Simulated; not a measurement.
The system is CSO.

```
CELL_PARAMETERS angstrom
2.60072 -3.62786 0.00000
2.60072 3.62786 0.00000
-0.93099 0.00000 4.14162
ATOMIC_POSITIONS crystal
S 0.31168 0.31168 0.99850
O 0.78374 0.78374 0.43643
C 0.58039 0.58039 0.24835
```

The cell comes from a database or a generator and needn't be the stable form of this composition.

Program: an electronic-structure code. Alike in all runs: task single point; potentials or basis built-in PAW; no spin polarisation; cell as given; k mesh 4 × 4 × 4; cutoff (eV) 500; smearing fermi-dirac 0.05 eV.

Order these runs on this cell by their band gap on the k mesh, lowest first.
A. level r2SCAN0 form with a typed share of exact exchange; share of exact exchange 0.5
B. level r2SCAN0; share of exact exchange 0.25
C. level r2SCAN0 form with a typed share of exact exchange; share of exact exchange 0.1
D. level r2SCAN0 form with a typed share of exact exchange; share of exact exchange 0.35
E. level r2SCAN0 form with a typed share of exact exchange; share of exact exchange 0.15

C (6.13 eV), E (6.51 eV), B (7.28 eV), D (8.04 eV), A (9.19 eV).

Caveats: forces of over 1 eV/Å show positions far from the minimum, so gaps and moduli don't describe the material at rest.

A k mesh can miss the band edges.

Run times: 5 timed runs behind this (inputs of 3 atoms) needed 57 to 73 s of wall time each (median 61 s), on 2 threads of Arm Neoverse V1. Of these: r2SCAN0 single point, 61 s. Launch command: `dft run input.yaml --threads 2 --pin off --max-ram 5632MiB --backend cpu --events-out ev --progress --plain --runs-dir out`. The hosts were shared with other jobs. The program was a development build.
